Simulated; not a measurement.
## GdSe (Fm-3m): majority and minority states

The geometry is a structure as deposited in COD, held fixed and not relaxed.

Settings: PBE, 10×10×10 k mesh, Fermi–Dirac smearing of 0.03 eV. LAPW is all-electron LAPW. Site moments are integrated in spheres about the atoms.

The input and its command:

```yaml
crystal:
  lattice:
    - [0.0, 2.8855, 2.8855]
    - [2.8855, 0.0, 2.8855]
    - [2.8855, 2.8855, 0.0]
  atoms:
    - { symbol: Gd, position: [0.0, 0.0, 0.0], spin: 6.7 }
    - { symbol: Se, position: [0.5, 0.5, 0.5] }
magnetization:
  spin_polarized: true
kpoints:
  mp_grid: { grid: [10, 10, 10] }
scf:
  occupations: { method: fermi_dirac, width: 0.03 }
hamiltonian:
  xc: pbe
  pseudopotentials: { kind: all_electron, lapw: { basis_error: 0.001 } }
output:
  forces: true
  stress: true
  eigenvalues: false
  populations: true
  dos: { projected: true, de: 0.1, e_range: [-8, 5] }
```

Command: `dft run input.yaml --threads 1 --pin off --max-ram 3072MiB --backend cpu --events-out ev --progress --plain --runs-dir out`

**Question.** Give the density of states by spin, smoothed by a Gaussian of 0.15 eV.

**Answer.** 
```csv
E − E_F (eV),majority (states/eV/cell),minority (states/eV/cell)
-7.00,0.00,0.00
-6.60,0.06,0.01
-6.20,0.42,0.24
-5.80,0.93,0.70
-5.40,0.80,0.84
-5.00,3.16,0.52
-4.60,13.71,1.79
-4.20,3.67,1.97
-3.80,1.33,1.08
-3.40,0.76,0.32
-3.00,0.24,0.02
-2.60,0.06,0.00
-2.20,0.00,0.00
-1.80,0.03,0.01
-1.40,0.11,0.08
-1.00,0.18,0.20
-0.60,0.26,0.37
-0.20,0.36,1.01
0.20,0.48,4.94
0.60,0.59,10.61
1.00,0.66,1.06
1.40,0.76,0.85
1.80,0.98,0.82
2.20,1.31,0.82
2.60,1.71,1.04
3.00,1.47,1.35
3.40,1.69,1.66
3.80,1.04,1.44
4.20,0.71,1.59
```
Site moments (μB): Gd1 6.79, Se2 -0.03. Cell moment 6.75 μB.

Löwdin populations of d and f shells (filled inner shells left out):

```json
{"shell": "Gd1 5d", "up": "1.12", "down": "1.05"}
{"shell": "Gd1 4f", "up": "6.99", "down": "0.26"}
```

Without U a semilocal functional puts the f levels too near the Fermi level, which can change moments and the order of magnetic states; site and cell moments are spin moments. Spin–orbit coupling is left out although heavy atoms are present. With open f shells a run can end in a state that isn't the lowest. None of this fixes the real material's magnetic order: only patterns that fit the cell were computed, at zero temperature, with a functional that can overstate moments.

Run time: the run behind this (2 atoms in its input) needed 56 s of wall time on one thread of Arm Neoverse V1, with a peak memory of 0.51 GiB. The host was shared with other jobs. The program was a development build.
